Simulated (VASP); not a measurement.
Wanted: the native input for a VASP 6.6.1 run.

| Quantity | Value |
| --- | --- |
| Task | single point |
| Functional | optB88-vdW |
| Potentials or basis | VASP PAW PBE potentials, release 64 (As, Al) |
| Cutoff | 520 eV |
| k mesh | 6 × 6 × 6 |
| Occupations | tetrahedron |
| Spin | spin-orbit coupling, no magnetisation |
| Further INCAR settings | ALGO = Fast; EDIFF = 1e-06 |

The structure of AlAs lies in POSCAR:

```
AlAs
1.0
    0.0000000000      2.8304000000      2.8304000000
    2.8304000000      0.0000000000      2.8304000000
    2.8304000000      2.8304000000      0.0000000000
As Al
1 1
Direct
    0.7500000000      0.7500000000      0.7500000000
    0.0000000000      0.0000000000      0.0000000000
```

One way to write it, as run:

INCAR

```
PREC = Accurate
ENCUT = 520
EDIFF = 1E-6
ISMEAR = -5
SIGMA = 0.05
LREAL = F
LASPH = T
NELM = 100
ALGO = Fast
ISIF = 2
LWAVE = F
LCHARG = F
MAGMOM = 0 0 0 0 0 0
LORBIT = 11
LSORBIT = T
GGA_COMPAT = F
GGA = BO
LUSE_VDW = T
AGGAC = 0.0
PARAM1 = 0.1833333333
PARAM2 = 0.22
```

KPOINTS

```
Automatic mesh
0
Gamma
  6 6 6
```

Potentials or basis: VASP PAW PBE potentials, release 64 (As, Al).

The run is started by

```console
$ cat potpaw_PBE.64/As/POTCAR potpaw_PBE.64/Al/POTCAR > POTCAR
$ mpirun -np 1 vasp_ncl > vasp.out
```

It gave:

```json
{"Pressure": "2.5 GPa", "Valence electrons inside the program's atomic spheres": "As 2.92; Al 0.77"}
```

Caveat: the PAW data sets were made with another functional, which shifts forces and pressure a little.

Run time: 72 s on 1 thread of Intel(R) Xeon(R) Platinum 8488C (Sapphire Rapids), with other jobs on the host, peak memory 0.52 GiB.
